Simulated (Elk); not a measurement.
Files that Elk wrote for TiZn, in atomic units. Level of theory: DFT, PBE, all-electron APW+lo, Dirac cores, scalar-relativistic bands in Elk 11.2.3 with local patches.

```xyz
2
Lattice="3.1237 0.0000 0.0000 0.0000 3.1237 0.0000 0.0000 0.0000 3.1237" Properties=species:S:1:pos:R:3 pbc="T T T"
Ti    1.5619    1.5619    1.5619
Zn    0.0000    0.0000    0.0000
```

Structure from Materials Project entry mp-1014230 (possibly hypothetical), not relaxed further.

The runs use a Γ-centred 11×11×11 k mesh, Fermi–Dirac smearing of 0.0816 eV, R·Kmax = 8 on the mean sphere radius, lmax = 10, no spin polarisation; no run of a second program bears this one out, and levels, gaps and moments can depend on Elk's basis and start.

LINENGY.OUT

```
Species : 1 (Ti), atom : 1
 APW functions :
  l = 0, energy derivative = 0 :   0.1500000000    
  l = 1, energy derivative = 0 :   0.1500000000    
  l = 2, energy derivative = 0 :   0.1500000000    
  l = 3, energy derivative = 0 :   0.1500000000    
  l = 4, energy derivative = 0 :   0.1500000000    
  l = 5, energy derivative = 0 :   0.1500000000    
  l = 6, energy derivative = 0 :   0.1500000000    
  l = 7, energy derivative = 0 :   0.1500000000    
  l = 8, energy derivative = 0 :   0.1500000000    
  l = 9, energy derivative = 0 :   0.1500000000    
  l = 10, energy derivative = 0 :   0.1500000000    
 local-orbital functions :
  l.o. = 1, l = 0, energy derivative = 0 :   0.1500000000    
  l.o. = 1, l = 0, energy derivative = 1 :   0.1500000000    
  l.o. = 2, l = 1, energy derivative = 0 :   0.1500000000    
  l.o. = 2, l = 1, energy derivative = 1 :   0.1500000000    
  l.o. = 3, l = 2, energy derivative = 0 :   0.1500000000    
  l.o. = 3, l = 2, energy derivative = 1 :   0.1500000000    
  l.o. = 4, l = 0, energy derivative = 0 :   0.1500000000    
  l.o. = 4, l = 0, energy derivative = 0 :   -1.801166484    
  l.o. = 5, l = 1, energy derivative = 0 :   0.1500000000    
  l.o. = 5, l = 1, energy derivative = 0 :  -0.9248926944    
  l.o. = 6, l = 2, energy derivative = 0 :   0.1500000000    
  l.o. = 6, l = 2, energy derivative = 1 :   0.1500000000    
  l.o. = 6, l = 2, energy derivative = 2 :   0.1500000000    
Species : 2 (Zn), atom : 1
 APW functions :
  l = 0, energy derivative = 0 :   0.1500000000    
  l = 1, energy derivative = 0 :   0.1500000000    
  l = 2, energy derivative = 0 :   0.1500000000    
  l = 3, energy derivative = 0 :   0.1500000000    
  l = 4, energy derivative = 0 :   0.1500000000    
  l = 5, energy derivative = 0 :   0.1500000000    
  l = 6, energy derivative = 0 :   0.1500000000    
  l = 7, energy derivative = 0 :   0.1500000000    
  l = 8, energy derivative = 0 :   0.1500000000    
  l = 9, energy derivative = 0 :   0.1500000000    
  l = 10, energy derivative = 0 :   0.1500000000    
 local-orbital functions :
  l.o. = 1, l = 0, energy derivative = 0 :   0.1500000000    
  l.o. = 1, l = 0, energy derivative = 1 :   0.1500000000    
  l.o. = 2, l = 1, energy derivative = 0 :   0.1500000000    
  l.o. = 2, l = 1, energy derivative = 1 :   0.1500000000    
  l.o. = 3, l = 2, energy derivative = 0 :   0.1500000000    
  l.o. = 3, l = 2, energy derivative = 1 :   0.1500000000    
  l.o. = 4, l = 1, energy derivative = 0 :   0.1500000000    
  l.o. = 4, l = 1, energy derivative = 0 :   -2.656343655    
  l.o. = 5, l = 2, energy derivative = 0 :   0.1500000000    
  l.o. = 5, l = 2, energy derivative = 0 :   0.4345359400E-01
  l.o. = 6, l = 2, energy derivative = 0 :   0.1500000000    
  l.o. = 6, l = 2, energy derivative = 1 :   0.1500000000    
  l.o. = 6, l = 2, energy derivative = 2 :   0.1500000000
```

EVALCORE.OUT

```
Species :    1 (Ti), atom :    1
 n =  1, l =  0, k =  1 :   -178.4013567    
 n =  2, l =  0, k =  1 :   -19.23363495    
 n =  2, l =  1, k =  1 :   -15.96907369    
 n =  2, l =  1, k =  2 :   -15.75695302    
Species :    2 (Zn), atom :    1
 n =  1, l =  0, k =  1 :   -349.5709665    
 n =  2, l =  0, k =  1 :   -42.15356980    
 n =  2, l =  1, k =  1 :   -37.07335720    
 n =  2, l =  1, k =  2 :   -36.19605957    
 n =  3, l =  0, k =  1 :   -4.341515041
```

Q: The reference level, the Fermi level, lies at 0.28996 Ha. How far below it, in eV, is the 2p1/2 level of the first atom?

A: 442.43 eV.

Time and hardware: the Elk run behind this (2 atoms in its input) needed 77 s on one thread of Arm Neoverse N1. Launch command: `OMP_NUM_THREADS=1 elk`. The host was shared, so the time is rough.
